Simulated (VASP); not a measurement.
Here is a VASP 6.6.1 calculation.

File INCAR:

```
PREC     = Accurate       # precision mode
ENCUT    = 520            # plane-wave cutoff, eV
EDIFF    = 1E-7           # SCF threshold, eV
ISMEAR   = 0              # smearing method
SIGMA    = 0.1            # smearing width, eV
LREAL    = False          # projectors in reciprocal space
LASPH    = True           # aspherical terms in the spheres
NELM     = 100            # most SCF steps
ALGO     = Fast           # electronic algorithm
ISIF     = 2              # what is computed and relaxed
LWAVE    = False          # write WAVECAR
LCHARG   = True           # write CHGCAR
GGA      = PE             # functional
LELF     = True           # ELF
LVHAR    = True         
NBANDS   = 22             # bands
```

File KPOINTS:

```
Automatic mesh
0
Gamma
  9 9 4
```

The input POSCAR:

```
HPb2
1.0
    2.8021801921      0.0000000000      0.0000000000
   -1.4010900961      2.4267592324      0.0000000000
    0.0000000000      0.0000000000      4.6332596094
Pb H
2 1
Direct
    0.6666666667      0.3333333333      0.7695834037
    0.3333333333      0.6666666667      0.2867085049
    0.0000000000      0.0000000000      0.0277080914
```

Potentials or basis: VASP PAW PBE potentials, release 64 (Pb_d, H).

Command:

```sh
$ cat potpaw_PBE.64/Pb_d/POTCAR potpaw_PBE.64/H/POTCAR > POTCAR
$ mpirun -np 1 vasp_std > vasp.out
```

Question: Predict the band gap on the k mesh.

Answer: None (metal or under the smearing width).

Question: What does it give for the pressure?

Answer: 191.6 GPa.

Question: Estimate the largest force.

Answer: 0.187 eV/Å.

Forces in eV/Å, atoms in the order of the input:
```
Pb   0.000  0.000 -0.187
Pb   0.000  0.000  0.176
H    0.000  0.000  0.010
```

Caveat: the pressure on the cell as given is tens of GPa. Spin-orbit coupling is left out, which matters for the levels of Pb.

Timing: the PBE single point behind this (3 atoms in its input) took 19 s of wall time on one MPI rank of AMD EPYC 9R45 (Zen 5). The host was shared with other jobs, which can slow a run.
